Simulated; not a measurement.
## Mg: Mg vacancy

Method: DFT PBE, scalar-relativistic, plane waves, PAW. Settings: 420 eV cutoff, 5×5×4 k-mesh, shifted by half a step, Gaussian smearing of 0.10 eV, no spin polarisation.

Host crystal, relaxed:

```yaml
crystal:
  lattice:
    - [3.20885, 0.00000, 0.00000]
    - [-1.60442, 2.77894, 0.00000]
    - [0.00000, 0.00000, 5.14592]
  atoms:
    - { symbol: Mg, position: [0.33333, 0.66667, 0.25000] }
    - { symbol: Mg, position: [0.66667, 0.33333, 0.75000] }
```

Supercell of 36 atoms, rows in host cell vectors: 0 -3 0; 3 3 0; 0 0 2. Atoms relax at the host's cell, keeping the symmetry that the supercell leaves at the site. The cell is small, so energies carry finite-size errors of tenths of an eV. The host is a metal. Atoms are taken from and returned to the elements' standard states.

Defect: Mg vacancy at (0.333, 0.667, 0.250) of the host cell.

(1) What is the formation energy of the neutral defect?

(2) Does the neutral defect carry a moment, and how do its surroundings relax?

Answers

(1) 0.87 eV.

(2) The neutral run had no spin polarisation, so a moment wasn't tested. The nearest neighbours before are 6 Mg at 3.17 Å, 6 Mg at 3.21 Å; after relaxation the atoms near the site are 6 Mg at 3.14 Å, 6 Mg at 3.19 Å; the largest move is 0.03 Å.

Cost: 2 runs of about 9.3 core-minutes in all, on Intel Xeon Processor @ 2.70GHz (shared hosts).